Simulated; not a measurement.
# TaRu: the effect of functional

The system is TaRu.

```
Ta Ru
1.0
     1.67589   -2.37243    0.00000
     1.67589    2.37243    0.00000
     0.00000    0.00000    4.21720
Ta Ru
1 1
Cartesian
  1.6759 0.0000 2.1086
  0.0000 0.0000 0.0000
```

The cell comes from a database or a generator and needn't be the stable form of this composition.

The cell isn't the ideal one: volume scaled by 1.04.

Alike in all runs:

- Program: an electronic-structure code
- Task: single point
- Potentials or basis: all-electron LAPW, scalar-relativistic
- Cutoff: 287 eV (chosen from the basis error)
- Basis error allowed: 0.001 eV/atom
- k mesh: 10 × 10 × 7
- Occupations: fermi-dirac, width 0.05 eV
- Spin: no spin polarisation

```tsv
functional	pressure (GPa)
LDA	-21.6
PBEsol	-16.7
r2SCAN	?
```

Question: What does the run with functional r2SCAN give?

Answer: Pressure -13.5 GPa.

Runs at the PBE level aren't shown here.

Time and hardware: 3 timed runs behind this (inputs of 2 atoms) needed 61 to 73 s of wall time each, on one thread of Intel Xeon Platinum 8259CL (Skylake/Cascade Lake). The hosts were shared, and the program was a development build.
